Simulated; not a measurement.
Zr: equation of state with LDA

Crystal: Zr.

```
Zr
1.0
     3.23200    0.00000    0.00000
    -1.61600    2.79899    0.00000
     0.00000    0.00000    5.14700
Zr
2
Direct
  0.66667 0.33333 0.75000
  0.33333 0.66667 0.25000
```

* Program: an electronic-structure code
* Task: equation of state
* Functional: LDA
* Potentials or basis: built-in PAW
* Cutoff: 420 eV
* Density cutoff: 1680 eV
* k mesh: 9 × 9 × 5
* Occupations: fermi-dirac, width 0.05 eV
* Spin: no spin polarisation

| Property | Result |
| --- | --- |
| Equilibrium volume | 21.82 Å³/atom (rough: see the caveat) |
| Bulk modulus at fixed shape and positions | 105 GPa (rough) |

Energy against volume, from the lowest point:
| volume (Å³/atom) | energy (meV/atom) |
| --- | --- |
| 21.884 | 0.00 |
| 22.350 | 3.94 |
| 22.815 | 13.74 |
| 23.281 | 28.91 |
| 23.746 | 48.97 |
| 24.212 | 73.50 |
| 24.678 | 102.11 |

All runs of the series together: 16 s on 2 threads of AMD EPYC 7571 (shared host).

Caveat: the minimum lies near or beyond the end of the volumes run; the cell was scaled at fixed shape and fractional positions, which overstates the stiffness of a crystal with free parameters, most of all of layers and chains.
